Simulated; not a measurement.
# What is wrong with this input? (Ge2Pt)

Intended: Ge2Pt, PBE, plane waves and PAW. The input:

```yaml
crystal:
  lattice:
    - [5.779, 0.0, 0.0]
    - [0.0, 6.197, 0.0]
    - [0.0, 0.0, 2.914]
  atoms:
    - { symbol: Ge, position: [0.17, 0.625, 0.0] }
    - { symbol: Ge, position: [0.83, 0.375, 0.0] }
    - { symbol: Ge, position: [0.33, 0.125, 0.5] }
    - { symbol: Ge, position: [0.67, 0.875, 0.5] }
    - { symbol: Pt, position: [0.0, 0.0, 0.0] }
    - { symbol: Pt, position: [0.5, 0.5, 0.5] }
basis:
  ecutwfc: 420
kpoints:
  mp_grid: { grid: [6, 6, 12] }
hamiltonian:
  xc: scan2
scf:
  occupations: { method: gaussian, width: 0.1 }
output:
  forces: true
  stress: true
  eigenvalues: true
```

Command:

```bash
dft run input.yaml --threads 1 --pin off --max-ram 2560MiB --backend cpu --events-out ev --progress --plain --runs-dir out
```

The program printed:

```text
Error: YAML parse error: error: line 18 column 7: hamiltonian.xc: unknown variant `scan2`, expected one of `lda`, `lda-pw`, `pw92`, `pbe`, `pbesol`, `rpbe`, `revpbe`, `blyp`, `pbe0`, `revpbe0`, `b3lyp`, `b3lyp5`, `hse06`, `wpbeh`, `hiss`, `lc_wpbe`, `cam_b3lyp`, `hf`, `r2scan`, `r2scanh`, `r2scan0`, `r2scan50`
  --> <input>:18:7
   |
16 |   mp_grid: { grid: [6, 6, 12] }
17 | hamiltonian:
18 |   xc: scan2
   |       ^ hamiltonian.xc: unknown variant `scan2`, expected one of `lda`, `lda-pw`, `pw92`, `pbe`, `pbesol`, `rpbe`, `revpbe`, `blyp`, `pbe0`, `revpbe0`, `b3lyp`, `b3lyp5`, `hse06`, `wpbeh`, `hiss`, `lc_wpbe`, `cam_b3lyp`, `hf`, `r2scan`, `r2scanh`, `r2scan0`, `r2scan50`
19 | scf:
20 |   occupations: { method: gaussian, width: 0.1 }
   |
```

Problem. Which fault does the input hold?
A. A functional's name that the program doesn't know
B. An SCF threshold too tight for the iterations allowed
C. Fixed occupations on a metal
D. An atom left out of the cell, with fixed occupations
E. Spin-orbit coupling without non-collinear spin

Solution. A. The name isn't in the program's list. The cure is a listed name.

Mended input, as a difference:

```diff
 hamiltonian:
-  xc: scan2
+  xc: pbe
```

The mended run converges, with a pressure of 6.47 GPa, no gap.

The mended run took 37 s on 1 thread of Intel(R) Xeon(R) Processor @ 2.70GHz, on a shared host, peak memory 0.69 GiB.